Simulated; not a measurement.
All-electron card of Be$_{2}$Ag

```
Be Ag
1.0
     0.00000    3.14350    3.14350
     3.14350    0.00000    3.14350
     3.14350    3.14350    0.00000
Be Ag
4 2
Cartesian
  0.7859 0.7859 0.7859
  0.7859 2.3576 2.3576
  2.3576 2.3576 0.7859
  2.3576 0.7859 2.3576
  3.1435 3.1435 3.1435
  4.7153 4.7153 4.7153
```

Atoms are numbered in the order listed.

The geometry is COD entry 1509228, unchecked; take it as a test cell. It is an old determination, and later ones may differ.

The calculation used an electronic-structure code, DFT, PBE, all-electron LAPW, scalar-relativistic.

The runs use a Γ-centred 8×8×8 k mesh, Fermi–Dirac smearing of 0.05 eV, basis error target 0.5 meV/atom, no spin polarisation.

```json
{
  "Band gap": "none: bands cross the Fermi level, a metal",
  "Pressure at this cell": "8.32 GPa",
  "Volume per atom": "10.35 Å³"
}
```

Question: Give the computed value. Density of states at the Fermi level (0.2 eV bin).

Answer: 0.82 states/eV per cell.

Question: Give the computed value. Löwdin charges (with 3.21 e of the cell spilling out of the atomic basis, so their sizes and signs hang on that basis).

Answer: Be1 0.82, Ag5 -0.02 e.

The run behind this (6 atoms in its input) needed 16 s of wall time on 2 threads (processor not recorded). The program was a development build.
